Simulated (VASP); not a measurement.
Runs of VASP 6.6.1 on FePt3 (Isoferroplatinum). It takes space group Pm-3m (No. 221, cubic). The conventional cell has a = 3.864 Å, b = 3.864 Å, c = 3.864 Å, α = 90.00°, β = 90.00°, γ = 90.00°. Pt (site symmetry 4/mmm) has 8 Pt at 2.73 Å and 4 Fe at 2.73 Å as nearest neighbours. Fe (site symmetry m-3m) is surrounded by 12 Pt at 2.73 Å. 

```csv
task,level,spin,k mesh,smearing,pressure (GPa),moment (μB)
single point,PBE,"collinear, ferromagnetic start",7 × 7 × 7,gaussian 0.012 eV,9.0,(a)
band structure,r2SCAN,"collinear, ferromagnetic start, SOC",5 × 5 × 5,fermi-dirac 0.05 eV,5.1,4.63
band structure,SCAN,"collinear, ferromagnetic start",7 × 7 × 7,fermi-dirac 0.05 eV,-3.8,4.71
band structure,r2SCAN,"collinear, ferromagnetic start",7 × 7 × 7,fermi-dirac 0.05 eV,5.8,(b)
```

Alike in all rows: potentials or basis VASP PAW PBE potentials, release 64 (Pt, Fe); cell as given; cutoff (eV) 520.

Task: Estimate the missing entries.

Result: (a) 4.47; (b) 4.84.

Caveats: the PAW data sets were made with another functional, which shifts forces and pressure a little (some runs).

Timing: 4 timed runs behind this (inputs of 4 atoms) needed 44 s to 29 min of wall time each, on one MPI rank of Intel Xeon 6975P-C (Granite Rapids). For example: PBE single point, 44 s; r2SCAN band structure with spin-orbit coupling, 29 min. The times give a sense of scale, and aren't a controlled comparison. The hosts were shared with other jobs.
